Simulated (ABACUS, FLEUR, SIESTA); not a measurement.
Programs and potentials compared: the bulk modulus of 8 crystals

The same calculation (PBEsol, Γ-centred k mesh with a spacing near 0.25 Å⁻¹, Fermi-Dirac smearing of 0.05 eV, no spin-orbit coupling) was run on each cell with:

- A: ABACUS, PseudoDojo NC SR 0.4.1 PBEsol standard, cutoffs 789 to 1510 eV
- B: SIESTA, PseudoDojo 0.4 standard (PBEsol files), converted to PSML, in atomic orbitals (DZP)
- C: FLEUR, all-electron

Moduli come from Birch-Murnaghan fits over scaled cells with fixed shape and fractions, which off cubic symmetry can lie above the relaxed values. Among the elements in a form other than the usual one at room conditions: As. Not every cell is the stable form of its formula. Spin polarisation and spin-orbit coupling are off unless named. Started with parallel moments: VClO.

```csv
crystal,A (GPa),B (GPa),C (GPa)
CsPbCl3 (Pm-3m),24.93,25.27,24.89
"Cl (Cmce, 4 atoms)",29.18,31.17,29.09
"BiTeBr (P3m1, 3 atoms)",42.78,42.64,42.88
"As (Cmce, 4 atoms)",70.50,63.99,70.69
"MoTe2 (P6_3/mmc, 6 atoms)",104.35,103.62,104.78
"TiClO (Pmmn, 6 atoms)",113.86,113.44,113.31
"VClO (Pmmn, 6 atoms)",118.75,118.81,118.68
"La2O3 (P-3m1, 5 atoms)",141.76,137.69,141.99
```

Which set-up lies closest to the all-electron result, and which farthest?

Closest is A (ABACUS, PseudoDojo NC SR 0.4.1 PBEsol standard), farthest B (SIESTA, PseudoDojo 0.4 standard (PBEsol files), converted to PSML); A is the nearer of the two in 7 of 8 crystals. Against the all-electron result, the mean absolute deviation is A 0.26, B 2.88 %. The largest single deviation is -9.48 %, for As in B. The figures use the values as printed. The all-electron reference has errors of its own basis, so a deviation may be partly its. The functional is the same throughout, so these differences measure potentials, basis sets and numerical settings.

Wall-clock times with 3 to 6 atoms in the input, where recorded: PBEsol equation of state in SIESTA (8 runs), 3.7 to 53 min each on one thread. They ran on various AMD EPYC, Arm Neoverse and Intel Xeon processors. Each time covers all that its run computed. The hosts were shared, so the times are rough.
